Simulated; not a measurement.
Hf2H2Pd: the effect of Hubbard term

The system is Hf2H2Pd.

```xyz
5
Lattice="-1.6204 1.6204 6.0309 1.6204 -1.6204 6.0309 1.6204 1.6204 -6.0309" Properties=species:S:1:pos:R:3 pbc="T T T"
Hf    0.0000    0.0000    4.3258
Hf    0.0000    0.0000    7.7360
Pd    0.0000    0.0000    0.0000
H     1.6204    0.0000    3.0155
H     0.0000    1.6204    3.0155
```

The cell comes from a database or a generator and needn't be the stable form of this composition.

Alike in all runs:

* Program: an electronic-structure code
* Task: band structure
* Functional: r2SCAN
* Potentials or basis: built-in PAW
* Cutoff: 500 eV (not typed: the program's choice for these potentials)
* k mesh: 11 × 11 × 11
* Occupations: fermi-dirac, width 0.05 eV
* Spin: no spin polarisation
* Path: [["G", "X", "Y", "S", "G", "Z", "S1", "N", "P", "Y1", "Z"], ["X", "P"]]
* Points for each segment of the path: 14
* Hubbard projectors: ortho-atomic (the default)
* Double counting: fll (the default)

One run gave: pressure 0.7 GPa; largest force 0.21 eV/Å. Which Hubbard term did it use?
A. Hf d U = 1 eV, Pd d U = 1 eV
B. none
C. Hf d U = 4 eV, Pd d U = 4 eV
D. Hf d U = 3 eV, Pd d U = 3 eV
E. Hf d U = 2 eV, Pd d U = 2 eV

E.

```csv
Hubbard term,pressure (GPa),largest force (eV/Å)
none,-2.0,0.11
"Hf d U = 1 eV, Pd d U = 1 eV",-0.7,0.16
"Hf d U = 2 eV, Pd d U = 2 eV",0.7,0.21
"Hf d U = 3 eV, Pd d U = 3 eV",2.2,0.26
"Hf d U = 4 eV, Pd d U = 4 eV",3.9,0.31
"Hf d U = 5 eV, Pd d U = 5 eV",5.8,0.35
"Hf d U = 6 eV, Pd d U = 6 eV",7.8,0.39
```

Caveats: the PAW data sets come from PBE, with cores solved anew for the run's functional, which leaves a small shift of forces and pressure; U without spin polarisation on a metal has little footing (some runs); the U is typed as a test and isn't derived for this compound (some runs).

Wall time of the runs with 5 atoms in the input: r2SCAN band structure, 68 s; r2SCAN+U band structure (6 runs), 79 s to 1.8 min each. They ran on 2 threads of Arm Neoverse N1. Launch command: `dft run input.yaml --threads 2 --pin off --max-ram 5632MiB --backend cpu --events-out ev --progress --plain --runs-dir out`. This isn't a like-for-like benchmark. The hosts were shared, and the program was a development build.
